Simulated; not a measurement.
# NaHg2: a single-point run

The task is a single-point run on NaHg2. The structure is shown as the input types it.

Method: DFT, PBE, all-electron LAPW, scalar-relativistic.

## 1. Starting point

Symmetry: P6/mmm, No. 191, hexagonal system. The conventional cell has a = 5.029 Å, b = 5.029 Å, c = 3.230 Å, α = 90.00°, β = 90.00°, γ = 120.00°. Around Na (site symmetry 6/mmm) lie 2 Na at 3.23 Å and 12 Hg at 3.32 Å. Hg (site symmetry -6m2) is surrounded by 5 Hg at 2.90 to 3.23 Å and 6 Na at 3.32 Å.

As a file:

```xyz
3
Lattice="5.0290 0.0000 0.0000 -2.5145 4.3552 0.0000 0.0000 0.0000 3.2304" Properties=species:S:1:pos:R:3 pbc="T T T"
Na    0.0000    0.0000    0.0000
Hg    0.0000    2.9035    1.6152
Hg    2.5145    1.4517    1.6152
```

## 2. The calculation

The input, input.yaml:

```yaml
crystal:
  lattice:
    - [5.0289992398, 0.0, 0.0]
    - [-2.5144996199, 4.3552410973, 0.0]
    - [0.0, 0.0, 3.2304]
  atoms:
    - { symbol: Na, position: [0.0, 0.0, 0.0] }
    - { symbol: Hg, position: [0.3333333333, 0.6666666667, 0.5] }
    - { symbol: Hg, position: [0.6666666667, 0.3333333333, 0.5] }
kpoints:
  mp_grid: { grid: [8, 8, 10] }
  band_path:
    path:
      - [0.0, 0.0, 0.0]
      - [0.5, 0.0, 0.0]
      - [0.3333333333, 0.3333333333, 0.0]
      - [0.0, 0.0, 0.0]
      - [0.0, 0.0, 0.5]
      - [0.5, 0.0, 0.5]
      - [0.3333333333, 0.3333333333, 0.5]
      - [0.0, 0.0, 0.5]
      - [0.5, 0.0, 0.5]
    npoints: 8
scf:
  occupations: { method: gaussian, width: 1.0 }
  max_iter: 60
hamiltonian:
  xc: pbe
  pseudopotentials: { kind: all_electron, lapw: { basis_error: 0.001 } }
output:
  forces: true
  stress: true
  eigenvalues: true
  populations: true
```

The run is started by

```console
dft run input.yaml --threads 1 --pin off --max-ram 3072MiB --backend cpu --events-out ev --progress --plain --runs-dir out
```

**Question.** How will this run end, and is anything wrong with its input?

The program finished normally. That alone doesn't make the input a sound one.

The suspect setting: scf.occupations.method is gaussian; scf.occupations.width is 1.0. Occupations are smeared over electronvolts, wider than many features of the bands.

To check: set scf.occupations.method to fermi_dirac and scf.occupations.width to 0.05.

Timing: of two timed runs behind this (inputs of 3 atoms), the shorter took 93 s of wall time and the longer 1.8 min, on one thread (processor not recorded). The program was a development build.
